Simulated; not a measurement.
Does BaSrO2 in R-3m form from BaO and SrO?

Plane-wave DFT with scalar-relativistic PAW potentials, cutoff 420 eV, Γ-centred meshes chosen by cell and gap, Gaussian smearing with energies taken to zero width. Every cell was relaxed (cell and atoms) in a run of its own, within the symmetry of its start. Functional: PBEsol.

The ternary relaxed to R-3m, 4 atoms in the computed cell, a = 3.744 Å, c = 18.459 Å; sites (symmetry × multiplicity) Ba -3m × 3, Sr -3m × 3, O 3m × 6.

Total energies hold large constants for each element; a whole number of eV per atom of each element is taken off below, which cancels in a balanced reaction.

| compound | lowest structure computed | structures tried | V (Å³/atom) | gap on mesh (eV) | E (eV per formula unit, common shift removed) |
| --- | --- | --- | --- | --- | --- |
| BaSrO2 | R-3m | 2 | 18.68 | 2.50 | -11.1250 |
| BaO | Fm-3m | 2 | 20.69 | 1.84 | -5.0888 |
| SrO | Fm-3m | 2 | 16.80 | 3.20 | -6.1156 |

Task: Balance the reaction and work out its energy at 0 K.

Result: The balance is BaO + SrO → BaSrO2. ΔE = 0.079 eV per formula unit, 19.8 meV/atom, and the volume changes by -0.4 %. This form of the ternary lies above these binaries, so at 0 K it is at best metastable, by at least this much: a few tens of meV per atom are within reach of entropy at synthesis temperatures (k_BT is 86 meV at 1000 K), though mixing entropy favours a disordered solid solution, not this ordered cell. Against the elements it is bound by 2.68 eV/atom, 135 times the size of this reaction energy: the binaries together are bound more strongly still, and stability is decided by the small difference. A lower form of a binary that wasn't tried would raise the value, and a lower form of the ternary would lower it.

Spin-orbit coupling is left out, which matters for the bands of heavy elements.

Time and hardware: 6 timed runs behind this took 3.4 to 14 s of wall time each (median 6.4 s), on 1 to 4 threads of various Arm Neoverse and Intel Xeon processors (where recorded). Launch command of the longest: `dft run input.yaml --threads 2 --pin off --max-ram 5120MiB --backend cpu --events-out ev --progress --plain --runs-dir out`. Some hosts were shared, so the times are rough. The program was a development build.
